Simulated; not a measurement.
How far is PAW off for HfIr$_{3}$?

```
CELL_PARAMETERS angstrom
3.92600 0.00000 0.00000
0.00000 3.92600 0.00000
0.00000 0.00000 3.92600
ATOMIC_POSITIONS crystal
Hf 0.00000 0.00000 0.00000
Ir 0.00000 0.50000 0.50000
Ir 0.50000 0.00000 0.50000
Ir 0.50000 0.50000 0.00000
```

Atom numbers follow the list: Hf1, Ir2, Ir3, Ir4.

The cell comes from COD entry 1522740, which wasn't checked; take it as a given geometry.

Spin polarisation is left out, and whether a magnetic state lies lower isn't shown here.

No spin–orbit coupling, which matters for the heavy atoms here.

All numbers are computed: DFT, PBE, PAW with the program's default frozen-core files, scalar-relativistic; DFT, PBE, all-electron PAW with datasets made for the crystal, scalar-relativistic; DFT, PBE, all-electron LAPW, scalar-relativistic.

For PAW: a Γ-centred 11×11×11 k mesh, Fermi–Dirac smearing of 0.05 eV, cutoff 420 eV, no spin polarisation. The crystal-made all-electron datasets (AE datasets) take a cutoff of 400 eV at this cell. LAPW targets a basis error of 1 meV/atom. The runs share mesh, smearing and spin set-up. Plane-wave (PAW) pressures include the program's estimate of the Pulay term.

Stress and pressure are positive in compression.

Spin–orbit coupling is left out, which moves gradients at and beside heavy atoms by some per cent and at worst by a factor of two.

In a metal, gradients converge slowly with the k mesh: the values move by tens of per cent from one mesh to another, at times in sign, so only the comparison on one mesh counts.

Levels count from the Fermi level.

| quantity | PAW | AE datasets | LAPW |
| --- | --- | --- | --- |
| pressure (GPa) | 9.54 | 9.52 | 9.52 |
| highest filled level at R (eV) | -0.127 | -0.127 | -0.127 |
| lowest empty level at R (eV) | 0.832 | 0.831 | 0.831 |
| highest filled level at M (eV) | -0.668 | -0.667 | -0.667 |
| lowest empty level at M (eV) | 2.920 | 2.920 | 2.921 |
| highest filled level at X (eV) | -1.074 | -1.073 | -1.073 |
| lowest empty level at X (eV) | 0.355 | 0.354 | 0.354 |
| field gradient Vzz at Ir2 (10²¹ V/m²) | ? | ? | – |

Question: Fill in "PAW" for the row "field gradient Vzz at Ir2 (10²¹ V/m²)".

Answer: -1.74.

Question: Fill in "AE datasets" for the row "field gradient Vzz at Ir2 (10²¹ V/m²)".

Answer: -1.65.

Time and hardware: 3 timed runs behind this (inputs of 4 atoms) needed 61 s to 3.4 min of wall time each, on one thread (processor not recorded). The program was a development build.
